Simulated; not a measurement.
# BP: LAPW beside PAW

The same cell of BP is computed with LAPW, all electrons, PAW with frozen cores and all-electron PAW on datasets made for the crystal, to set the results side by side.

Method: DFT PBE, scalar-relativistic.

## (1) Starting point

The structure is cubic, space group F-43m (No. 216). The conventional cell has a = 4.538 Å, b = 4.538 Å, c = 4.538 Å, α = 90.00°, β = 90.00°, γ = 90.00°. Around B (site symmetry -43m) lie 4 P at 1.97 Å. Around P (site symmetry -43m) lie 4 B at 1.97 Å.

Structure file:

```cif
data_structure
_symmetry_space_group_name_H-M 'P 1'
_symmetry_Int_Tables_number 1
_cell_length_a 3.2089
_cell_length_b 3.2089
_cell_length_c 3.2089
_cell_angle_alpha 60.000
_cell_angle_beta 60.000
_cell_angle_gamma 60.000
_cell_volume 23.36
loop_
_atom_site_label
_atom_site_type_symbol
_atom_site_fract_x
_atom_site_fract_y
_atom_site_fract_z
_atom_site_occupancy
B1 B 0.00000 0.00000 0.00000 1
P1 P 0.75000 0.75000 0.75000 1
```

The cell is a deposited one (Crystallography Open Database entry 9008835); the temperature and pressure of the measurement aren't taken into account, and nothing was relaxed.

Atoms are numbered in the order of the input: B1, P2.

## (2) LAPW, all electrons

Input file input.yaml:

```yaml
crystal:
  lattice:
    - [0.0, 2.269, 2.269]
    - [2.269, 0.0, 2.269]
    - [2.269, 2.269, 0.0]
  atoms:
    - { symbol: B, position: [0.0, 0.0, 0.0] }
    - { symbol: P, position: [0.75, 0.75, 0.75] }
kpoints:
  mp_grid: { grid: [12, 12, 12] }
  band_path:
    path:
      - [0.0, 0.0, 0.0]
      - [-0.5, -0.5, 0.0]
      - [-0.375, -0.375, 0.25]
      - [-0.375, 0.0, 0.375]
      - [0.0, 0.0, 0.0]
      - [0.0, 0.0, 0.5]
      - [-0.5, -0.25, 0.25]
      - [-0.5, -0.5, 0.0]
    npoints: 8
scf:
  occupations: { method: fermi_dirac, width: 0.08 }
hamiltonian:
  xc: pbe
  pseudopotentials: { kind: all_electron, lapw: { basis_error: 0.0005 } }
output:
  forces: true
  stress: true
  eigenvalues: true
  populations: true
  dos: { projected: true, de: 0.2, e_range: [-14, 8] }
```

## (3) PAW with frozen cores

Changes to input.yaml since step 2:

```diff
@@ -25,3 +25,3 @@
   xc: pbe
-  pseudopotentials: { kind: all_electron, lapw: { basis_error: 0.0005 } }
+  pseudopotentials: { kind: paw }
 output:
@@ -30,3 +30,5 @@
   eigenvalues: true
+  efg: { contact_densities: true }
   populations: true
+  bader: true
   dos: { projected: true, de: 0.2, e_range: [-14, 8] }
```

## (4) All-electron PAW on datasets made for the crystal

Changes to input.yaml since step 3:

```diff
@@ -25,3 +25,3 @@
   xc: pbe
-  pseudopotentials: { kind: paw }
+  pseudopotentials: { kind: all_electron, datasets: crystal }
 output:
@@ -31,4 +31 @@
   efg: { contact_densities: true }
-  populations: true
-  bader: true
-  dos: { projected: true, de: 0.2, e_range: [-14, 8] }
```

(Steps that only read results are left out.)

Q: Predict the outcome of this session. Wanted: pressure; gap; Bader charges.

The runs gave:

| quantity | value |
| --- | --- |
| pressure | LAPW 1.08, PAW 1.13, crystal datasets 1.08 GPa |
| gap (LAPW) | 1.24 eV |
| Bader charges (PAW) | B1 +0.46, P2 -0.46 e |

In words: The pressure of 1.1 GPa pushes the cell to expand, with the atoms held in place. The gap is 1.24 eV. It is the Kohn-Sham gap of a semilocal functional, which mostly lies below the gap found in experiment. The top eV of the valence band is mostly B 2p (52 % of the projected weight). The projection holds only the free atom's occupied shells (B 2s, B 2p, P 3s, P 3p in this range). PAW lies +0.04 GPa from LAPW in pressure and less than 0.01 eV in the gap.

Timing: 3 timed runs behind this (inputs of 2 atoms) needed 11 to 35 s of wall time each, on one thread (processor not recorded). The program was a development build.
